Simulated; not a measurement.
**NbN: response to strain**

Aim: deform NbN (equal xx and yy strain of +1 %) and compute stress, forces and field gradients with LAPW, PAW and all-electron datasets made for the crystal.

Program: an electronic-structure code. Level of theory: DFT PBE, scalar-relativistic. These are calculated values, not measurements.

**1. The structure to begin with**

Symmetry: Fm-3m, No. 225, cubic system. Conventional cell: a = 4.389 Å, b = 4.389 Å, c = 4.389 Å, α = 90.00°, β = 90.00°, γ = 90.00°. Around Nb (site symmetry m-3m) lie 6 N at 2.19 Å. N (site symmetry m-3m) has 6 Nb at 2.19 Å as nearest neighbours.

Structure file:

```cif
data_structure
_symmetry_space_group_name_H-M 'P 1'
_symmetry_Int_Tables_number 1
_cell_length_a 3.1035
_cell_length_b 3.1035
_cell_length_c 3.1035
_cell_angle_alpha 60.000
_cell_angle_beta 60.000
_cell_angle_gamma 60.000
_cell_volume 21.14
loop_
_atom_site_label
_atom_site_type_symbol
_atom_site_fract_x
_atom_site_fract_y
_atom_site_fract_z
_atom_site_occupancy
Nb1 Nb 0.50000 0.50000 0.50000 1
N1 N 0.00000 0.00000 0.00000 1
```

Atoms are numbered in the order of the input: Nb1, N2.

**2. After the deformation**

Space group Fm-3m before, I4/mmm after.

**3. All-electron LAPW**

Input file input.yaml:

```yaml
crystal:
  lattice:
    - [0.0, 2.216445, 2.1945]
    - [2.216445, 0.0, 2.1945]
    - [2.216445, 2.216445, 0.0]
  atoms:
    - { symbol: Nb, position: [0.5, 0.5, 0.5] }
    - { symbol: "N", position: [0.0, 0.0, 0.0] }
kpoints:
  mp_grid: { grid: [13, 13, 13] }
  band_path:
    path:
      - [0.0, 0.0, 0.0]
      - [0.0, 0.5, 0.5]
      - [0.25, 0.75, 0.5]
      - [0.0, 0.5, 0.0]
      - [0.0, 0.0, 0.0]
      - [0.5, 0.5, 0.0]
      - [0.3775125, 0.6224875, 0.0]
      - [-0.3775125, 0.3775125, 0.0]
      - [0.0, 0.0, 0.0]
    npoints: 5
scf:
  occupations: { method: fermi_dirac, width: 0.08 }
hamiltonian:
  xc: pbe
  pseudopotentials: { kind: all_electron, lapw: { basis_error: 0.00025 } }
output:
  forces: true
  stress: true
  eigenvalues: true
```

Started as:

```sh
dft run input.yaml --threads 1 --pin off --max-ram 3072MiB --backend cpu --events-out ev --progress --plain --runs-dir out
```

Log, shortened:

```text
LAPW: plane waves up to 9.786 Å⁻¹, error target 2.5e-4 eV per atom; small_component_spin mean_spin; N in spheres of 1.003 Å, 7 of its electrons in bands, Dirac shells []; Nb in spheres of 1.191 Å, 31 of its electrons in bands, Dirac shells []
[...]
Pseudopotentials: kind: all_electron
Pseudopotential: Nb, LAPW, valence charge 31, Koelling and Harmon's equation, gaussian nucleus
Pseudopotential: N, LAPW, valence charge 7, Koelling and Harmon's equation, gaussian nucleus
Functional definition: PBE
[...]
Crystal: 2 atoms, lattice volume = 21.562 Å³
Basis set: ecut = 364.88755363803546 eV, 331 PW (Γ), exchange–correlation at level 2
Bands: 23, of which v1, the nominal top of the filled ones, is band 19 counted from 1 (18 counted from 0)
Symmetry: 16 space group operations
Space group: I4/mmm (ITA 139), of the structure as read, at distance tolerance 2.8e-5 Å
k-points: 196 of 2197
[...]
SCF iter   1: F=—  HF=-105441.201440 eV  |F-HF|=—  |Δ(HF+E_count)|=         —  Δρ=1.64e-1  dr2=7.30e0  ethr=1.92e-2  ⟨swp⟩=2.0  Hψ=54538  notcnv=0
[...]
the basis was enlarged: its passes take 490.3 KiB over the memory plan, 1 of 1 planned eigensolver slots
[...]
SCF iter  11: F=-105437.791546 eV  HF=-105437.791546 eV  |F-HF|=6.64e-9  |Δ(HF+E_count)|=   3.16e-8  Δρ=4.54e-6  dr2=6.06e-9  ethr=2.59e-10  ⟨swp⟩=2.0  Hψ=14807  notcnv=0
[...]
NSCF: frozen V_eff on 41 k-points
SCF converged after 11 iterations
Free energy (F): -105437.791546 eV
[...]
E sigma→0 (E₀):  -105437.782361 eV
Entropy (-TS):   -0.018370 eV (-9.185 meV/atom)
Fermi energy:    22.074648 eV
[...]
--- Forces (eV/Å), atoms counted from 1 ---
  atom   1  Nb     0.00000000     0.00000000    -0.00000000
  atom   2  N     -0.00000000     0.00000000     0.00000000
[...]
--- Stress (GPa, compression-positive) ---
       -1.219340       0.000000       0.000000
        0.000000      -1.219340       0.000000
        0.000000       0.000000       4.548996
  P = ⅓ Tr σ = 0.7034 GPa (7.034 kbar)
--- Band table (eV; the first three rows and the last of 196) ---
[...]
```

Wall time 41 s (1 thread of Intel Xeon Platinum 8488C (Sapphire Rapids), shared host); peak memory 0.83 GiB.

In short: pressure 0.70 GPa; no gap.

**4. PAW on the default files**

Input file input.yaml:

```yaml
crystal:
  lattice:
    - [0.0, 2.216445, 2.1945]
    - [2.216445, 0.0, 2.1945]
    - [2.216445, 2.216445, 0.0]
  atoms:
    - { symbol: Nb, position: [0.5, 0.5, 0.5] }
    - { symbol: "N", position: [0.0, 0.0, 0.0] }
kpoints:
  mp_grid: { grid: [13, 13, 13] }
scf:
  occupations: { method: fermi_dirac, width: 0.08 }
hamiltonian:
  xc: pbe
  pseudopotentials: { kind: paw }
output:
  forces: true
  stress: true
  eigenvalues: true
  efg: { contact_densities: true }
  write_density: true
  write_potential: true
  elf: true
  volumetric_format: npy
```

Started as:

```sh
dft run input.yaml --threads 1 --pin off --max-ram 3072MiB --backend cpu --events-out ev --progress --plain --runs-dir out
```

Log, shortened:

```text
Nb: output.efg is read without spin–orbit coupling, which moves field gradients at and beside such atoms by some per cent and up to a factor of two; PAW files take it under magnetization.noncollinear and magnetization.spin_orbit
[...]
Pseudopotentials: kind: paw
Pseudopotential: Nb, paw, valence charge 13, recommended cutoff 420 eV (normal)
Pseudopotential: N, paw, valence charge 5, recommended cutoff 420 eV (normal)
[... 1 set-up line as earlier in the session ...]
[...]
Crystal: 2 atoms, lattice volume = 21.562 Å³
Basis set: ecut = 420 eV, 411 PW (Γ), exchange–correlation on 48×48×48 points (8 copies of the dense FFT grid, shifted against one another)
Bands: 13, of which v1, the nominal top of the filled ones, is band 9 counted from 1 (8 counted from 0)
[... 2 set-up lines as earlier in the session ...]
k-points: 196 of 2197
[...]
  atom   1  Nb     0.00000000    -0.00000000     0.00000000
  atom   2  N     -0.00000000     0.00000000    -0.00000000
[...]
--- Stress (GPa, compression-positive) ---
       -1.175672       0.000000       0.000000
        0.000000      -1.175672       0.000000
        0.000000       0.000000       4.591839
  P = ⅓ Tr σ = 0.7468 GPa (7.468 kbar)
--- PAW observables at the nuclei: V_zz in 10²¹ V/m², potentials from the cell's mean, atoms counted from 1 ---
  atom   1  Nb V_zz =    -1.761025   η = 0.0000   by run symmetry: allowed
            electrostatic potential = -6145.037632 V   contact ρ = 540901.841702 e/Å³
  atom   2  N  V_zz =    -0.343149   η = 0.0000   by run symmetry: allowed
            electrostatic potential = -525.795168 V   contact ρ = 1414.504802 e/Å³
--- Band table (eV; the first three rows and the last of 196) ---
  k-point 0: bands = ["-36.1722", "-11.8539", "-11.8539", "-11.8537", "2.7125", "16.9158", "16.9158", "16.9593", "18.2191", "18.2191", "18.3270", "20.0242", "20.1296", "23.3064", "29.6029", "42.4427", "42.6761"]
[...]
```

Run time: 4.8 s. Hardware: 1 thread of Intel Xeon Platinum 8488C (Sapphire Rapids), shared host; peak memory 0.43 GiB.

Result: pressure 0.75 GPa; no gap; Vzz Nb1 -1.76 (η = 0.00), N2 -0.34 (η = 0.00) (10²¹ V/m²).

The fields are shown in the conventional cell of this run's space group, carried over from its grid by interpolation.

Density in a lattice plane of the grid's cell (edges 3.13 and 4.39 Å, at 0.000 of the third edge), which holds Nb and N.

Values in e/Å³, 12 rows by 8 columns:
```
3.06 2.01 0.65 0.26 0.19 0.26 0.65 2.01
1.15 0.79 0.36 0.19 0.16 0.19 0.36 0.79
0.61 0.47 0.26 0.17 0.14 0.17 0.26 0.47
2.13 1.44 0.47 0.20 0.16 0.20 0.47 1.44
4.98 4.10 1.17 0.27 0.19 0.27 1.17 4.10
4.18 5.11 1.71 0.32 0.21 0.32 1.71 5.11
4.98 4.10 1.17 0.27 0.19 0.27 1.17 4.10
2.13 1.44 0.47 0.20 0.16 0.20 0.47 1.44
0.61 0.47 0.26 0.17 0.14 0.17 0.26 0.47
1.15 0.79 0.36 0.19 0.16 0.19 0.36 0.79
3.06 2.01 0.65 0.26 0.19 0.26 0.65 2.01
3.52 2.97 0.86 0.30 0.21 0.30 0.86 2.97
```
Columns run along the first of these edges and rows up along the second, over one cell in 8 and 12 even steps from the bottom left corner. Atoms in the plane (fractional): Nb at (0.00, 0.50), N at (0.00, 0.00).

ELF in the same plane.

Ten even steps from '0' (0.01) to '9' (0.79):
```
247998532223589974
899997532223579999
999875422222457899
666543322222334566
222222222222222222
443321112221112334
888643112221134688
899974212221247999
458986312221368985
027996312221369972
458986312221368985
899974212221247999
888643112221134688
443321112221112334
222222222222222222
666543322222334566
999875422222457899
899997532223579999
247998532223589974
016998632223689961
```
Columns run along the first of these edges and rows up along the second, over one cell in 18 and 20 even steps from the bottom left corner. Atoms in the plane (fractional): Nb at (0.00, 0.50), N at (0.00, 0.00).

Both are smooth fields of the valence electrons: close to the nuclei they are not physical.

Outside the cores ELF peaks at 0.81 in the shell around N, 0.6 Å from N.

**5. All-electron PAW on datasets made for the crystal**

input.yaml, as its differences from that of step 4:

```diff
@@ -14,3 +14,3 @@
   xc: pbe
-  pseudopotentials: { kind: paw }
+  pseudopotentials: { kind: all_electron, datasets: crystal }
 output:
@@ -20,5 +20 @@
   efg: { contact_densities: true }
-  write_density: true
-  write_potential: true
-  elf: true
-  volumetric_format: npy
```

Started as:

```sh
dft run input.yaml --threads 1 --pin off --max-ram 3072MiB --backend cpu --events-out ev --progress --plain --runs-dir out
```

Log, shortened:

```text
[...]
band count auto-derived: 15 (N_el = 18.0; filled up to band 9; 13 by the electrons, moments and atoms)
Nb: output.efg is read without spin–orbit coupling, which moves field gradients at and beside such atoms by some per cent and up to a factor of two; PAW files take it under magnetization.noncollinear and magnetization.spin_orbit
[...]
[... 1 set-up line as earlier in the session ...]
Pseudopotential: Nb, paw, valence charge 13, recommended cutoff 360 eV (normal), Koelling and Harmon's equation, gaussian nucleus
Pseudopotential: N, paw, valence charge 5, recommended cutoff 360 eV (normal), Koelling and Harmon's equation, gaussian nucleus
[... 1 set-up line as earlier in the session ...]
[...]
Crystal: 2 atoms, lattice volume = 21.562 Å³
Basis set: ecut = 360 eV, 331 PW (Γ), exchange–correlation on 40×40×40 points (8 copies of the dense FFT grid, shifted against one another)
[...]
--- Forces (eV/Å), atoms counted from 1 ---
  atom   1  Nb     0.00000000    -0.00000000    -0.00000000
  atom   2  N     -0.00000000     0.00000000    -0.00000000
[...]
--- Stress (GPa, compression-positive) ---
       -1.219184       0.000000       0.000000
        0.000000      -1.219184      -0.000000
        0.000000      -0.000000       4.549294
  P = ⅓ Tr σ = 0.7036 GPa (7.036 kbar)
--- PAW observables at the nuclei: V_zz in 10²¹ V/m², potentials from the cell's mean, atoms counted from 1 ---
  atom   1  Nb V_zz =    -1.808409   η = 0.0000   by run symmetry: allowed
            electrostatic potential = -6145.114843 V   contact ρ = 540961.712810 e/Å³
  atom   2  N  V_zz =    -0.343350   η = 0.0000   by run symmetry: allowed
            electrostatic potential = -525.837466 V   contact ρ = 1414.766388 e/Å³
--- Band table (eV; the first three rows and the last of 196) ---
  k-point 0: bands = ["-34.3259", "-10.0057", "-10.0057", "-10.0053", "4.5629", "18.7624", "18.7624", "18.8059", "20.0649", "20.0649", "20.1729", "21.8679", "21.9732", "25.1660"]
[...]
```

It took 15 s on 1 thread of Intel Xeon Platinum 8488C (Sapphire Rapids), shared host; peak memory 0.62 GiB.

Result: pressure 0.70 GPa; no gap; Vzz Nb1 -1.81 (η = 0.00), N2 -0.34 (η = 0.00) (10²¹ V/m²).

**6. Side by side**

Stress (GPa, compression positive):

```csv
method,xx,yy,zz,yz,xz,xy
LAPW,-1.22,-1.22,4.55,0.00,0.00,0.00
PAW,-1.18,-1.18,4.59,0.00,0.00,0.00
crystal datasets,-1.22,-1.22,4.55,0.00,0.00,0.00
```

| method | pressure (GPa) | Vzz Nb1 (10²¹ V/m²) | Vzz N2 (10²¹ V/m²) | SCF cycles, all passes |
| --- | --- | --- | --- | --- |
| LAPW | 0.70 | – | – | 11 |
| PAW | 0.75 | -1.76 | -0.34 | 6 |
| crystal datasets | 0.70 | -1.81 | -0.34 | 9 |

**7. Results**

```
                                 quantity                                           value
                                 pressure  LAPW 0.70, PAW 0.75, crystal datasets 0.70 GPa
largest shear or deviatoric stress (LAPW)                                        3.85 GPa
```

In words: The largest part of the stress beyond the pressure is 3.85 GPa in size, in the zz component; the atoms are carried along and not relaxed. No run of the undeformed cell stands beside it, so the pressure holds what the given cell had before the change. PAW: stress within 0.04 GPa of LAPW. Crystal datasets: stress within 0.01 GPa of LAPW.
